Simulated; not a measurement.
**MgO2: moving O off its site**

MgO2, R-3m, a = 3.168 Å, c = 10.372 Å. The structure is a Materials Project entry; whether it is the stable form wasn't checked. The program: PBEsol, PAW, 420 eV, Γ-centred 6×6×6 mesh on 12 atoms, Gaussian smearing 0.05 eV; no spin polarisation.

```
Mg O
1.0
    -3.16765   -1.82884    3.45737
     3.16765   -1.82884    3.45737
     0.00000    3.65768    3.45737
Mg O
4 8
Direct
  0.00000 0.00000 0.00000
  0.50000 0.50000 0.00000
  0.50000 0.00000 0.50000
  0.00000 0.50000 0.50000
  0.42914 0.42914 0.42914
  0.92914 0.92914 0.42914
  0.92914 0.42914 0.92914
  0.42914 0.92914 0.92914
  0.57086 0.57086 0.57086
  0.07086 0.07086 0.57086
  0.07086 0.57086 0.07086
  0.57086 0.07086 0.07086
```

Atom 5 (O) moves by x along the unit vector (0.000, -0.879, -0.477), with its periodic images; all else is held. y is the free energy of the cell over the start, F the force along the path summed over the moved atoms.

```
 x (Å) y (meV) F (eV/Å)
-0.600   1195.6      2.30
-0.480    895.5      2.65
-0.360    575.7      2.61
-0.240    286.5      2.14
-0.120     79.0      1.26
 0.000      0.0      0.00
 0.240    416.5     -3.83
 0.360        ?         ?
 0.480   2141.8    -11.63
 0.600   3957.5    -19.25
```

Q: Fit y = c2 x² + c3 x³ + c4 x⁴ to the energies of the other rows, give the force constant, and predict energy and force of the missing row.

A: Least squares on the rows shown. y = 5890.9 x² + 6213.4 x³ + 3467.5 x⁴. The force constant is 2 c2 = 11.8 eV/Å² (for all images moving together, not for a lone atom). The force −dy/dx at the missing row is -7.30 eV/Å (computed -6.92). At x = 0.360 the fit asked for gives 1111.6 meV. The run gave 1050.0 meV, so the fit is 61.6 meV too high, within twice the rms miss on the fitted rows (43.5 meV).

Cost: 10 runs of about 3.9 core-minutes in all, on Intel Xeon Platinum 8488C (Sapphire Rapids) (shared hosts).